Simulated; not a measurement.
## Debugging a calculation of PtRh

The input below was meant for crystalline PtRh, with PBE, plane waves and PAW.

```yaml
crystal:
  lattice:
    - [1.370260657, 0.7911203592, 4.4762400203]
    - [-1.370260657, 0.7911203592, 4.4762400203]
    - [0.0, -1.5822407183, 4.4762400203]
  atoms:
    - { symbol: Rh, position: [0.5, 0.5, 0.5] }
    - { symbol: Pt, position: [0.0, 0.0, 0.0] }
basis:
  ecutwfc: 420
kpoints:
  mp_grid: { grid: [18, 18, 18] }
hamiltonian:
  xc: pbe
scf:
  occupations: { method: gaussian, width: 0.1 }
  max_iter: 2
output:
  forces: true
  stress: true
  eigenvalues: true
```

The program printed (HF is the Harris–Foulkes energy, dr2 the density residual in eV):

```text
basis.fft_grid_basis auto: the FFT boxes are laid along the combinations [[1, 0, -1], [0, 1, -1], [0, 0, 1]] of the cell's own vectors, 2.741, 2.741 and 4.748 Å long. The dense box has 20×20×32 points. Along the cell's own vectors, as sized, it would have 32×32×32, 2.56 times as many. Of the 12 symmetry operations that the crystal satisfies within crystal.symmetry.tolerance (time reversal apart …
Pseudopotential: Rh, paw, valence charge 17, recommended cutoff 420 eV (normal)
Pseudopotential: Pt, paw, valence charge 18, recommended cutoff 420 eV (normal)
Crystal: 2 atoms, lattice volume = 29.115 Å³
Basis set: ecut = 420 eV, 555 PW (Γ), FFT grids on a1−a3, a2−a3, a3, exchange–correlation on 40×40×64 points (8 copies of the dense FFT grid, shifted against one another)
Bands: 22, of which v1, the nominal top of the filled ones, is band 18 counted from 1 (17 counted from 0)
Symmetry: 12 space group operations
Space group: R-3m (ITA 166), of the structure as read, at distance tolerance 3.1e-5 Å
k-points: 580 of 5832
Initial density: superposition of atomic densities, corrected by the library's trained network
SCF iter   1: HF=-18925.907542 eV  Δρ=6.15e-3  dr2=1.54e-2
SCF iter   2: HF=-18925.907083 eV  Δρ=3.04e-3  dr2=3.91e-3
Error: did not converge after 2 iterations: dr2 = 3.91e-3 (threshold 1.00e-7), under the density mixer `msr1`, which `scf.mixing.algorithm: auto` chose by the deck's other keys (type `scf.mixing.algorithm: msr1` to keep it); raise `scf.max_iter`, which need not help a stalled SCF …
```

Task: Which fault does the input hold?
A. Too few SCF iterations allowed
B. A cutoff far under the potentials' need
C. One k-point for a metal
D. Cartesian positions typed as fractional ones
E. An atom left out of the cell, with fixed occupations

Result: A. The limit came before the density residual met its threshold. The cure is a higher or no limit.

Mended input, as a difference:

```diff
 scf:
-  max_iter: 2
```

With the mended input the run converges and gives no gap, a pressure of 5.27 GPa.

Of two timed runs behind this (inputs of 2 atoms; 1 unconverged or failed), the shorter lasted 5.3 s of wall time and the longer 8.1 s, on 2 threads (processor not recorded). The program was a development build.
